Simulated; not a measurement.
# VClO (Pmmn): equation of state

The task here is to estimate one member of a computed series from the others.

Computed with an electronic-structure code (DFT PBE, scalar-relativistic, plane waves, PAW, unless a step's input says otherwise).

The runs add the D3(BJ) dispersion term to the functional named. Spin polarisation is switched off on purpose; where the compound carries moments, volume, stiffness and gap are then not the real material's.

**Starting point**

Symmetry: Pmmn, No. 59, orthorhombic system. Conventional cell: a = 3.049 Å, b = 3.839 Å, c = 7.502 Å, α = 90.00°, β = 90.00°, γ = 90.00°. Around V (site symmetry mm2) lie 4 O at 1.92 to 2.07 Å and 2 Cl at 2.33 Å. Cl (site symmetry mm2) has 2 V at 2.33 Å as nearest neighbours. Around O (site symmetry mm2) lie 4 V at 1.92 to 2.07 Å.

Structure file:

```cif
data_structure
_symmetry_space_group_name_H-M 'Pmmn:1'
_symmetry_Int_Tables_number 59
_cell_length_a 3.0493
_cell_length_b 3.8392
_cell_length_c 7.5016
_cell_angle_alpha 90.000
_cell_angle_beta 90.000
_cell_angle_gamma 90.000
_cell_volume 87.82
loop_
_atom_site_label
_atom_site_type_symbol
_atom_site_symmetry_multiplicity
_atom_site_Wyckoff_symbol
_atom_site_fract_x
_atom_site_fract_y
_atom_site_fract_z
_atom_site_occupancy
V1 V 2 b 0.00000 0.50000 0.09285 1
Cl1 Cl 2 a 0.50000 0.50000 0.32817 1
O1 O 2 a 0.50000 0.50000 0.90535 1
```

This cell comes from an earlier session at PBE: 14.637 Å³/atom at 0.00 GPa, on a 10×8×4 mesh.

Volume factors to run: 0.980, 1.020, 0.960, 1.040.

Set-up of the first run:

The input, input.yaml:

```yaml
crystal:
  lattice:
    - [3.0288084249, 0.0, 0.0]
    - [0.0, 3.8134182934, 0.0]
    - [0.0, 0.0, 7.4512482206]
  atoms:
    - { symbol: V, position: [0.0, 0.5, 0.0928457951] }
    - { symbol: V, position: [0.5, 0.0, 0.9071542049] }
    - { symbol: Cl, position: [0.5, 0.5, 0.3281717029] }
    - { symbol: Cl, position: [0.0, 0.0, 0.6718282971] }
    - { symbol: O, position: [0.5, 0.5, 0.9053522339] }
    - { symbol: O, position: [0.0, 0.0, 0.0946477661] }
basis:
  ecutwfc: 420
  ecutrho_ratio: 4
kpoints:
  mp_grid: { grid: [10, 8, 4] }
hamiltonian:
  xc: pbe
  dispersion: d3bj
scf:
  occupations: { method: gaussian, width: 0.05 }
output:
  forces: true
  stress: true
  eigenvalues: true
relax:
  f_tol: 0.01
  max_steps: 40
  cell: { stress_tol: 0.1, fix: [volume] }
```

On the command line:

```sh
> dft run input.yaml --threads 2 --pin off --max-ram 5120MiB --backend cpu --events-out ev --progress --plain --runs-dir out
```

Among the steps run: Volume × 0.980; Volume × 1.020; Volume × 0.960; Volume × 1.040.

One of the session's tables, all rows but one given; the rest of the session is left out.

It belongs to the step «Energy and pressure against volume». 

```
volume (Å³/atom)  energy (meV/atom)  pressure (GPa)
          14.051               2.73            1.67
          14.344                  ?               ?
          14.637               0.00            0.00
          14.929               0.54           -0.54
          15.222               1.92           -0.93
```

**Question.** Estimate the row for volume (Å³/atom) = 14.344.

Worked estimate for «energy (meV/atom)». A straight line through the neighbours (14.051, 2.73) and (14.637, 0.00) gives 2.73 + (0.00 − 2.73) × (14.344 − 14.051) / (14.637 − 14.051) = 1.37; a parabola fitted to 3 rows on both sides gives 0.73.

**Answer.** energy (meV/atom): 0.61; pressure (GPa): 0.74. In «energy (meV/atom)» the line misses by +0.76 and the parabola by +0.12.

Run times: 5 of the runs behind this (inputs of 6 atoms) took 34 to 58 s of wall time each (median 44 s), on 2 threads of Arm Neoverse V1. The hosts were shared, and the program was a development build.
